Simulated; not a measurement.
Computed bands of a relaxed InPt3 slab cut along (1 0 0).

Miller indices refer to the conventional cell of Pm-3m (No. 221), a = 4.049 Å, b = 4.049 Å, c = 4.049 Å, α = 90.00°, β = 90.00°, γ = 90.00°.

The slab has 6 planes, was cut to end in InPt at the top (+c) and Pt at the bottom, and its atoms stand where a relaxation without spin-orbit coupling left them. Listed are levels within 1.2 eV of the Fermi level, the 22 nearest at most. Weights are Löwdin projections on the datasets' atomic orbitals, as shares of the full norm: they are low for levels that spill into the vacuum or into shells that a dataset lacks. Two planes next to each face count as outer, 4 of 6 in all, so a level spread evenly over the slab has a weight near 0.67.

```
CELL_PARAMETERS angstrom
4.04902 0.00000 0.00000
0.00000 4.04902 0.00000
0.00000 0.00000 25.12256
ATOMIC_POSITIONS crystal
Pt 0.50000 0.00000 0.30225
Pt 0.00000 0.50000 0.30225
In 0.00000 0.00000 0.37854
Pt 0.50000 0.50000 0.37977
Pt 0.50000 0.00000 0.45924
Pt 0.00000 0.50000 0.45924
In 0.00000 0.00000 0.53991
Pt 0.50000 0.50000 0.53974
Pt 0.50000 0.00000 0.61940
Pt 0.00000 0.50000 0.61940
In 0.00000 0.00000 0.70503
Pt 0.50000 0.50000 0.69522
```

These are results of an electronic-structure code, DFT PBE, scalar-relativistic, plane waves, PAW, not measurements.

Plane waves to 420 eV, a k mesh through Γ of 9×9×1 on the computed 12-atom cell and Gaussian smearing (0.10 eV); no spin polarisation. The cell repeats along c with a dipole correction in the vacuum.

Run with
```bash
dft run input.yaml --threads 4 --pin off --max-ram 10240MiB --backend cpu --events-out ev --progress --plain --runs-dir out
```

53 s on 4 threads of Intel(R) Xeon(R) 6975P-C (Granite Rapids), with other jobs on the host, peak memory 2.3 GiB

Levels at X (0.500, 0.000), in eV from the Fermi level, with weights (averaged over levels within 1.5 meV, which needn't be degenerate by symmetry):
```json
{"level": "-0.866", "outer two planes of both faces": "0.79"}
{"level": "-0.706", "outer two planes of both faces": "0.79"}
{"level": "-0.675", "outer two planes of both faces": "0.61"}
{"level": "-0.467", "outer two planes of both faces": "0.84"}
{"level": "0.217", "outer two planes of both faces": "0.58"}
{"level": "0.231", "outer two planes of both faces": "0.83"}
{"level": "1.078", "outer two planes of both faces": "0.73"}
```

Levels at Γ (0.000, 0.000), in eV from the Fermi level, with weights (averaged over levels within 1.5 meV, which needn't be degenerate by symmetry):
```tsv
level	levels within 1.5 meV	outer two planes of both faces
-0.909	1	0.60
-0.879	1	0.69
-0.811	1	0.37
-0.757	2	0.91
-0.495	1	0.92
-0.232	1	0.84
-0.170	1	0.69
-0.034	1	0.76
0.015	2	0.63
0.375	1	0.00
0.443	1	1.00
0.921	1	1.00
1.055	1	0.65
1.185	2	0.51
```

Levels at M (0.500, 0.500), in eV from the Fermi level, with weights (averaged over levels within 1.5 meV, which needn't be degenerate by symmetry):
```
 level  levels within 1.5 meV  outer two planes of both faces
-1.061                      1                            0.45
-0.955                      1                            0.75
-0.951                      1                            0.65
-0.818                      1                            1.00
-0.536                      1                            0.35
-0.293                      1                            0.92
-0.027                      1                            0.87
 0.035                      1                            0.69
 0.053                      2                            0.62
 0.386                      1                            0.28
 0.874                      1                            0.97
 0.933                      2                            0.86
```

Bands cross the Fermi level. With 6 planes the outer ones are most of the slab, so weights don't single out surface states. The work function of the top face is 4.44 eV. Spin-orbit coupling is left out, which matters for the bands of heavy elements.
